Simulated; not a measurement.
From barrier to diffusion: Na in AlN

Computed with DFT PBE, scalar-relativistic, plane waves, PAW. (420 eV cutoff, 2×2×2 k-mesh, Gaussian smearing of 0.02 eV, no spin polarisation)

Host crystal, relaxed:

```cif
data_structure
_symmetry_space_group_name_H-M 'P 1'
_symmetry_Int_Tables_number 1
_cell_length_a 3.1302
_cell_length_b 3.1302
_cell_length_c 5.0180
_cell_angle_alpha 90.000
_cell_angle_beta 90.000
_cell_angle_gamma 120.000
_cell_volume 42.58
loop_
_atom_site_label
_atom_site_type_symbol
_atom_site_fract_x
_atom_site_fract_y
_atom_site_fract_z
_atom_site_occupancy
Al1 Al 0.66667 0.33333 0.49923 1
Al2 Al 0.33333 0.66667 0.99923 1
N1 N 0.66667 0.33333 0.88077 1
N2 N 0.33333 0.66667 0.38077 1
```

In a supercell of 32 host sites with charge +1, interstitial Na hops to an equivalent place, moving 2.51 Å. Climbing-image nudged elastic band at fixed cell; the order of the saddle wasn't checked, and the small cell leaves errors of about a tenth of an eV.

```
image path (Å) E − E(0) (eV)
    0      0.00          0.000
    1      0.44          0.799
    2      0.89          2.443
    3      1.33          3.279
    4      1.78          2.404
    5      2.22          0.741
    6      2.67          0.000
```

**Question.** What are the barriers forward and back, and what attempt frequency does the shape suggest?

**Answer.** Forward 3.28 eV, back 3.28 eV, the ends being level. For a sinusoidal profile E_b sin²(πx/l), with the Na atom alone moving, ν = (1/l)√(E_b/2m) = 1.0×10¹³ s⁻¹, within an order of magnitude of the customary 10¹³ s⁻¹; a true prefactor needs the vibrations at the minimum and at the saddle.

**Question.** With ν = 10¹³ s⁻¹, give the forward jump rate along this one path, the wait 1/k for that jump, the diffusivity D ≈ l²k and the distance √(Dt) covered in an hour at 300, 600 and 1000 K, taking the host as solid throughout.

**Answer.** k = ν exp(−E_b/k_BT):
| T (K) | k (1/s) | wait (s) | D (cm²/s) | √(Dt) in 1 h (nm) |
| --- | --- | --- | --- | --- |
| 300 | 8.2×10⁻⁴³ | 1.2×10⁴² | 5.2×10⁻⁵⁸ | 1.4×10⁻²⁰ |
| 600 | 2.9×10⁻¹⁵ | 3.5×10¹⁴ | 1.8×10⁻³⁰ | 8.1×10⁻⁷ |
| 1000 | 3.0×10⁻⁴ | 3357 | 1.9×10⁻¹⁹ | 0.26 |

D = l²k holds for six equivalent jumps in three dimensions (z l²k/6) and is a scale otherwise. Long-range transport needs a connected net of such jumps, and traps slow it. D is that of an interstitial already there. An error of 0.1 eV in the barrier changes k by a factor of 48 at 300 K and 3.2 at 1000 K.

Cost: 1 run of about 5.8 core-minutes, on Intel Xeon Platinum 8488C (Sapphire Rapids) (shared hosts).